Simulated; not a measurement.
MgBr2 (started from an entry of an open crystallographic database) at its r2SCAN+rVV10 geometry, run in a PAW code at 4 levels of theory. No spin polarisation and no zero-point or thermal motion.

The LDA input:
```yaml
crystal:
  lattice:
    - [3.8272281071, 0.0, 0.0]
    - [-1.9136140536, 3.3144767668, 0.0]
    - [0.0, 0.0, 6.2704679145]
  atoms:
    - { symbol: Mg, position: [0.0, 0.0, 0.0] }
    - { symbol: Br, position: [0.3333333333, 0.6666666667, 0.2391986561] }
    - { symbol: Br, position: [0.6666666667, 0.3333333333, 0.7608013439] }
kpoints:
  mp_grid: { grid: [12, 12, 4] }
  band_path:
    path:
      - [0.0, 0.0, 0.0]
      - [0.5, 0.0, 0.0]
      - [0.3333333333, 0.3333333333, 0.0]
      - [0.0, 0.0, 0.5]
      - [0.5, 0.0, 0.5]
      - [0.3333333333, 0.3333333333, 0.5]
    npoints: 1
hamiltonian:
  xc: lda
scf:
  occupations: { method: fixed }
  n_extra_bands: 4
output:
  forces: true
  stress: true
  eigenvalues: true
  write_density: true
  write_potential: true
  elf: true
  volumetric_format: npy
```

Main results, then, where recorded, the levels near the gap in eV from the Fermi energy (columns number the bands from 0), one row a point of the path (Γ, M, K, A, L, H):
```
Crystal: 3 atoms, lattice volume = 79.543 Å³
Symmetry: 12 space group operations
Space group: P-3m1 (ITA 164)
```
```
Basis set: ecut = 420 eV, 1545 PW (Γ)
k-points: 69 of 576
SCF 1 converged in 6 iterations: F = -7293.830227 eV  dr2 = 1.69e-8
Free energy (F): -7293.830227 eV
Fermi energy:    2.511567 eV
--- Forces (eV/Å), atoms counted from 1 ---
  atom   1  Mg      0.00000      0.00000      0.00000
  atom   2  Br      0.00000      0.00000    -0.14735
  atom   3  Br      0.00000      0.00000      0.14735
--- Stress (GPa, compression-positive) ---
       -1.779998       0.000000       0.000000
        0.000000      -1.779998       0.000000
        0.000000       0.000000      -1.439632
  P = ⅓ Tr σ = -1.6665 GPa (-16.665 kbar)
```
```tsv
band_8	band_9	band_10	band_11	band_12	band_13	band_14
-0.586	-0.169	-0.169	0.000	4.015	5.663	8.683
-1.784	-1.414	-0.874	-0.536	5.166	6.431	6.859
-2.447	-1.828	-1.177	-1.177	5.608	8.577	8.577
-0.502	-0.502	-0.258	-0.258	5.283	5.645	8.506
-1.254	-1.087	-0.784	-0.748	5.029	6.205	7.196
-2.817	-2.151	-0.558	-0.558	6.471	7.230	7.230
```

With LDA the gap is 4.01 eV and direct, at Γ.

HSE06. Against the first input these blocks differ (the band path and keys that only write files left aside):
```yaml
kpoints:
  mp_grid: { grid: [6, 6, 4] }
hamiltonian:
  xc: hse06
```

```
Basis set: ecut = 420 eV, 1545 PW (Γ)
k-points: 24 of 144
SCF 1 stopped early in 2 iterations: F = -7494.632669 eV  dr2 = 7.27e-5
Exchange kernel: α = 0.2500, screened, ω = 0.2079 Å⁻¹, Wigner–Seitz truncation, v(0) = 1046.6206 eV·Å³, q-mesh 6×6×4
SCF 2 stopped early in 6 iterations: F = -7498.942281 eV  dr2 = 7.68e-7
hybrid outer 1: dexx = +4.399e-3 eV, tail = 3.75e-5 eV
SCF 3 converged in 6 iterations: F = -7498.942729 eV  dr2 = 7.33e-12
hybrid outer 2: dexx = +3.268e-7 eV, tail = 2.54e-8 eV, Δε = 1.73e-3 eV, ΔF = 1.85e-3 eV/Å
Free energy (F): -7498.942729 eV
Fermi energy:    1.939845 eV
--- Forces (eV/Å), atoms counted from 1 ---
  atom   1  Mg      0.00000      0.00000      0.00000
  atom   2  Br      0.00000      0.00000    -0.08790
  atom   3  Br      0.00000      0.00000      0.08790
--- Stress (GPa, compression-positive) ---
        0.699272       0.000000       0.000000
        0.000000       0.699272       0.000000
        0.000000       0.000000       0.829294
  P = ⅓ Tr σ = 0.7426 GPa (7.426 kbar)
```
```tsv
band_8	band_9	band_10	band_11	band_12	band_13	band_14
-0.618	-0.169	-0.169	0.000	5.585	7.111	10.201
-1.871	-1.496	-0.900	-0.562	6.593	7.907	8.244
-2.571	-1.923	-1.223	-1.223	7.065	10.067	10.067
-0.530	-0.530	-0.262	-0.262	6.833	7.131	10.014
-1.328	-1.147	-0.821	-0.780	6.487	7.645	8.545
-2.966	-2.245	-0.593	-0.593	7.990	8.694	8.694
```

With HSE06 the gap is 5.59 eV and direct, at Γ. The mean pressure at these positions is +0.7 GPa, compression counted positive. The stress of a hybrid is loosely converged here.

Question: Another run on the same cell gave
```
Basis set: ecut = 420 eV, 1545 PW (Γ)
k-points: 24 of 144
SCF 1 stopped early in 2 iterations: F = -7494.631363 eV  dr2 = 8.55e-5
SCF 2 stopped early in 6 iterations: F = -7499.659126 eV  dr2 = 2.21e-6
hybrid outer 1: dexx = +9.834e-3 eV, tail = 1.08e-4 eV
SCF 3 converged in 5 iterations: F = -7499.660056 eV  dr2 = 3.61e-10
hybrid outer 2: dexx = +1.538e-6 eV, tail = 9.80e-8 eV, Δε = 3.87e-3 eV, ΔF = 2.88e-3 eV/Å
SCF 4 converged in 2 iterations: F = -7499.660057 eV  dr2 = 3.49e-10
hybrid outer 3: dexx = +9.591e-10 eV, tail = 8.26e-10 eV, Δε = 5.23e-5 eV, ΔF = 1.69e-5 eV/Å
Free energy (F): -7499.660057 eV
Fermi energy:    1.357528 eV
--- Forces (eV/Å), atoms counted from 1 ---
  atom   1  Mg      0.00000      0.00000      0.00000
  atom   2  Br      0.00000      0.00000    -0.10350
  atom   3  Br      0.00000      0.00000      0.10350
--- Stress (GPa, compression-positive) ---
        0.532392       0.000000       0.000000
        0.000000       0.532392       0.000000
        0.000000       0.000000       0.673623
  P = ⅓ Tr σ = 0.5795 GPa (5.795 kbar)
```
```tsv
band_8	band_9	band_10	band_11	band_12	band_13	band_14
-0.629	-0.167	-0.167	0.000	6.620	8.153	11.313
-1.923	-1.530	-0.926	-0.573	7.662	8.966	9.303
-2.640	-1.973	-1.259	-1.259	8.147	11.169	11.169
-0.538	-0.538	-0.265	-0.265	7.902	8.176	11.123
-1.358	-1.176	-0.844	-0.798	7.560	8.692	9.605
-3.047	-2.306	-0.609	-0.609	9.112	9.768	9.768
```
Which level of theory and mesh gave it?

Answer: It is DDH-PBE0, judged by the exchange loop and the size of the gap (a near hybrid could fit too), on 6×6×4; the blocks that differ from the first input, but for the band path:
```yaml
crystal:
  host: atoms
kpoints:
  mp_grid: { grid: [6, 6, 4] }
hamiltonian:
  xc:
    exchange: pbe
    correlation: pbe
    exx: { coeff: inverse_dielectric }
```
DDH-PBE0 gives a direct gap of 6.62 eV at Γ. The mean pressure at these positions is +0.6 GPa, compression counted positive. (The program warns that its thresholds are loose for a hybrid's stress.)

PBE0. Against the first input these blocks differ (the band path and keys that only write files left aside):
```yaml
kpoints:
  mp_grid: { grid: [6, 6, 4] }
hamiltonian:
  xc: pbe0
```

```
Basis set: ecut = 420 eV, 1545 PW (Γ)
k-points: 24 of 144
SCF 1 stopped early in 2 iterations: F = -7494.633133 eV  dr2 = 6.66e-5
SCF 2 stopped early in 6 iterations: F = -7498.924806 eV  dr2 = 1.05e-6
hybrid outer 1: dexx = +6.289e-3 eV, tail = 5.86e-5 eV
SCF 3 converged in 5 iterations: F = -7498.925398 eV  dr2 = 1.78e-10
hybrid outer 2: dexx = +7.008e-7 eV, tail = 3.97e-8 eV, Δε = 2.84e-3 eV, ΔF = 1.12e-3 eV/Å
Free energy (F): -7498.925398 eV
Fermi energy:    1.563672 eV
--- Forces (eV/Å), atoms counted from 1 ---
  atom   1  Mg      0.00000      0.00000      0.00000
  atom   2  Br      0.00000      0.00000    -0.08208
  atom   3  Br      0.00000      0.00000      0.08208
--- Stress (GPa, compression-positive) ---
        0.690800       0.000000       0.000000
        0.000000       0.690800       0.000000
        0.000000       0.000000       0.838533
  P = ⅓ Tr σ = 0.7400 GPa (7.400 kbar)
```
```tsv
band_8	band_9	band_10	band_11	band_12	band_13	band_14
-0.623	-0.167	-0.167	0.000	6.288	7.827	10.957
-1.898	-1.511	-0.916	-0.567	7.330	8.634	8.979
-2.607	-1.949	-1.243	-1.243	7.810	10.817	10.817
-0.533	-0.533	-0.263	-0.263	7.558	7.848	10.769
-1.341	-1.161	-0.833	-0.789	7.225	8.368	9.278
-3.008	-2.278	-0.601	-0.601	8.755	9.432	9.432
```

With PBE0 the gap is 6.29 eV and direct, at Γ. The mean pressure at these positions is +0.7 GPa, compression counted positive. (The program warns that its thresholds are loose for a hybrid's stress.)

The hybrids run on coarser meshes, which limits their stresses and small splittings of levels.

Totals of different functionals can't be compared.

The runs are scalar-relativistic, without spin-orbit coupling.

The meshes of the hybrids are coarse, so their gaps aren't converged to the digits shown.

Run times: 8 timed runs behind this (inputs of 3 atoms) took 1.4 to 45 s of wall time each (median 15 s), on 2 threads (processor not recorded). For example: LDA single point, 1.4 s; PBE band structure, 1.8 s; r2SCAN+rVV10 relaxation, 16 s; PBE0 single point, 31 s; HSE06 single point, 32 s. Launch command: `dft run input.yaml --threads 2 --pin off --max-ram 2211MiB --backend cpu --events-out ev --progress --plain --runs-dir out`. This isn't a like-for-like benchmark. The program was a development build.
